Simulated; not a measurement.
Te2W:

```
CELL_PARAMETERS angstrom
3.49600 0.00000 0.00000
0.00000 6.28200 0.00000
0.00000 0.00000 14.07000
ATOMIC_POSITIONS crystal
W 0.00000 0.90050 0.50000
W 0.50000 0.09950 0.00000
W 0.50000 0.54140 0.51490
W 0.00000 0.45860 0.01490
Te 0.50000 0.80020 0.36000
Te 0.00000 0.19980 0.86000
Te 0.00000 0.85170 0.11070
Te 0.50000 0.14830 0.61070
Te 0.50000 0.35590 0.15510
Te 0.00000 0.64410 0.65510
Te 0.00000 0.29410 0.40350
Te 0.50000 0.70590 0.90350
```

- Program: an electronic-structure code
- Task: relaxation of cell and atoms
- Functional: PBEsol
- Potentials or basis: built-in PAW
- Cutoff: 420 eV (not typed: the program's choice for these potentials)
- k mesh: 8 × 5 × 2
- Occupations: fermi-dirac, width 0.05 eV
- Spin: no spin polarisation

At the start: volume 25.75 Å³/atom.

How do energy, volume and symmetry change on relaxing?

It ends after 6 steps and the volume is 25.56 Å³/atom (-0.7 %); space group Pmn2_1 (No. 31, to 0.05 Å).

Step by step:
```
step  energy change (eV)  largest force (eV/Å)  volume (Å³)
   1              0.0000                0.2286       309.00
   2             -0.0315                0.0265       305.66
   3             -0.0320                0.0168       306.40
   4             -0.0321                0.0178       306.70
   5             -0.0322                0.0030       306.70
   6             -0.0317                0.0030       306.70
```

Final structure:
```yaml
crystal:
  lattice:
    - [3.46071, 0.00000, 0.00000]
    - [0.00000, 6.25052, 0.00000]
    - [0.00000, 0.00000, 14.17852]
  atoms:
    - { symbol: W, position: [0.00000, 0.90329, 0.49994] }
    - { symbol: W, position: [0.50000, 0.09671, 0.99994] }
    - { symbol: W, position: [0.50000, 0.54741, 0.51484] }
    - { symbol: W, position: [0.00000, 0.45259, 0.01484] }
    - { symbol: Te, position: [0.50000, 0.80449, 0.36045] }
    - { symbol: Te, position: [0.00000, 0.19551, 0.86045] }
    - { symbol: Te, position: [0.00000, 0.84688, 0.10954] }
    - { symbol: Te, position: [0.50000, 0.15312, 0.60954] }
    - { symbol: Te, position: [0.50000, 0.35264, 0.15436] }
    - { symbol: Te, position: [0.00000, 0.64736, 0.65436] }
    - { symbol: Te, position: [0.00000, 0.29757, 0.40506] }
    - { symbol: Te, position: [0.50000, 0.70243, 0.90506] }
```

Caveat: the plane-wave basis is chosen anew once the cell has moved, so the energies of steps on either side of that aren't comparable; this functional lacks dispersion, which binds the layers, so the pressure and a relaxed spacing across them are unreliable; the PAW data sets come from PBE, with cores solved anew for the run's functional, which leaves a small shift of forces and pressure.

Timing: the PBEsol cell relaxation behind this (12 atoms in its input) needed 2.6 min of wall time on 4 threads of Intel Xeon Platinum 8259CL (Skylake/Cascade Lake), with a peak memory of 1.5 GiB. Command: `dft run input.yaml --threads 4 --pin off --max-ram 11264MiB --backend cpu --events-out ev --progress --plain --runs-dir out`. The host was shared with other jobs. The program was a development build.
